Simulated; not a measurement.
## Two states of VClO

```xyz
6
Lattice="3.7380 0.0000 0.0000 0.0000 3.2633 0.0000 0.0000 0.0000 7.8221" Properties=species:S:1:pos:R:3 pbc="T T T"
V     0.0000    1.6317    0.8980
V     1.8690    0.0000    6.9241
Cl    0.0000    0.0000    2.5649
Cl    1.8690    1.6317    5.2572
O     0.0000    0.0000    7.4638
O     1.8690    1.6317    0.3583
```

The numbers come from plane-wave PAW DFT: PBE, with U_eff = 1.68 eV on V d, U_eff = 1.86 eV on O p (all-electron-ortho-atomic projectors), 420 eV, 6×6×3 Γ-centred k points, fermi-dirac occupations (width 0.0376 eV). Nothing was relaxed. The cell carries a charge of +2 e on a uniform background.

State A: V1 up, V2 up (collinear spin). State B: V1 up, V2 down (collinear spin).

Question: Compare the two self-consistent states.

Answer: State A is lower by 3.4 meV an atom at zero smearing.

```tsv
state	free energy (meV/atom)	largest moment in a small sphere (μB)	net moment (μB/cell)	gap on mesh (eV)	pressure (GPa)	largest force (eV/Å)
A	0.0	0.90	2.00	0.12	n/a	2.11
B	3.6	0.86	0.00	0.38	n/a	2.33
```

Origin: a database entry at a rescaled volume. Caveats: atoms or cell far from equilibrium; charged cell with a uniform background; an odd or shifted mesh can miss the band edges, so this level's true gap may be smaller.

Run times: of two timed runs behind this (inputs of 6 atoms), the shorter took 78 s of wall time and the longer 2.4 min, on one thread (processor not recorded). The program was a development build.
